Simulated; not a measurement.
## Relaxation of TiPd

Computed with an electronic-structure code, DFT PBE, scalar-relativistic, plane waves, PAW. Run with 420 eV cutoff, 14×14×14 k-mesh, Gaussian smearing of 0.10 eV, no spin polarisation.

What was changed in TiRh: Rh → Pd on all its sites, cell and atoms relaxed.

Command:

```bash
dft run input.yaml --threads 1 --pin off --max-ram 1331MiB --backend cpu --events-out ev --progress --plain --runs-dir out
```

Input:

```yaml
crystal:
  lattice:
    - [3.1737851963, 0.0, 0.0]
    - [0.0, 3.1737851963, 0.0]
    - [0.0, 0.0, 3.1737851963]
  atoms:
    - { symbol: Ti, position: [0.5, 0.5, 0.5] }
    - { symbol: Pd, position: [0.0, 0.0, 0.0] }
basis:
  ecutwfc: 420
kpoints:
  mp_grid: { grid: [14, 14, 14] }
hamiltonian:
  xc: pbe
scf:
  occupations: { method: gaussian, width: 0.1 }
output:
  forces: true
  stress: true
  eigenvalues: true
relax:
  adjacent_minimum: "off"
  f_tol: 0.01
  max_steps: 60
  cell: { stress_tol: 0.1 }
```

F is the free energy. Steps run on the plane waves of an earlier cell, but the last one, and at times one on the way, on a freshly chosen basis, so a repeated geometry can differ a little in energy.

Steps:

```
step F − F(1) (eV) largest force component (eV/Å) V (Å³/atom) P (GPa)
   1         0.0000                           0.000       15.985     0.28
   2         0.0000                           0.000       16.043    -0.27
   3         0.0000                           0.000       16.015     0.00
   4        -0.0001                           0.000       16.015     0.00
```

Relaxed structure:

```xyz
2
Lattice="3.1758 0.0000 0.0000 0.0000 3.1758 0.0000 0.0000 0.0000 3.1758" Properties=species:S:1:pos:R:3 pbc="T T T"
Ti    1.5879    1.5879    1.5879
Pd    0.0000    0.0000    0.0000
```

The structure is cubic, space group Pm-3m (No. 221). The conventional cell has a = 3.176 Å, b = 3.176 Å, c = 3.176 Å, α = 90.00°, β = 90.00°, γ = 90.00°. Ti (site symmetry m-3m) has 8 Pd at 2.75 Å as nearest neighbours. Pd (site symmetry m-3m) has 8 Ti at 2.75 Å as nearest neighbours.

The run converged. The run took of the order of 27 core-seconds.